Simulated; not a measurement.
NiO₂: a faulty run and its cure

The input below was meant for crystalline NiO₂, with r2SCAN, plane waves and PAW.

```yaml
crystal:
  lattice:
    - [2.4377, -1.40705, 0.0]
    - [2.4377, 1.40705, 0.0]
    - [-1.60732, 0.0, 4.52531]
  atoms:
    - { symbol: Ni, position: [0.0, 0.0, 0.0] }
    - { symbol: O, position: [0.738, 0.738, 0.231] }
    - { symbol: O, position: [0.262, 0.262, 0.769] }
basis:
  ecutwfc: 500
kpoints:
  mp_grid: { grid: [12, 12, 6] }
hamiltonian:
  xc: r2scan
  functional: pbe
scf:
  occupations: { method: gaussian, width: 0.02 }
output:
  forces: true
  stress: true
  eigenvalues: true
```

Command:

```bash
dft run input.yaml --threads 1 --pin off --max-ram 2560MiB --backend cpu --events-out ev --progress --plain --runs-dir out
```

The program printed:

```text
Error: YAML parse error: error: line 16 column 3: unknown field `functional`, expected one of xc, dispersion, noncollinear_xc, pseudopotentials, hubbard, deformation_potential_offset, integrals
  --> <input>:16:3
   |
14 | hamiltonian:
15 |   xc: r2scan
16 |   functional: pbe
   |   ^ unknown field `functional`, expected one of xc, dispersion, noncollinear_xc, pseudopotentials, hubbard, deformation_potential_offset, integrals
17 | scf:
18 |   occupations: { method: gaussian, width: 0.02 }
   |
```

Question: What is wrong, and how is it cured?

Answer: The fault is a key that the program doesn't know. The parser takes only the keys that it knows. The cure is the key removed, its setting being given under the right name.

Fix:

```diff
 hamiltonian:
-  functional: pbe
```

With the mended input the run converges and gives a pressure of -18.41 GPa, a largest force of 2.226 eV/Å, a gap on the mesh of 1.15 eV.

The mended run took 43 s on 1 thread of Intel(R) Xeon(R) Processor @ 2.50GHz (Skylake/Cascade Lake), with other jobs on the host, peak memory 0.53 GiB.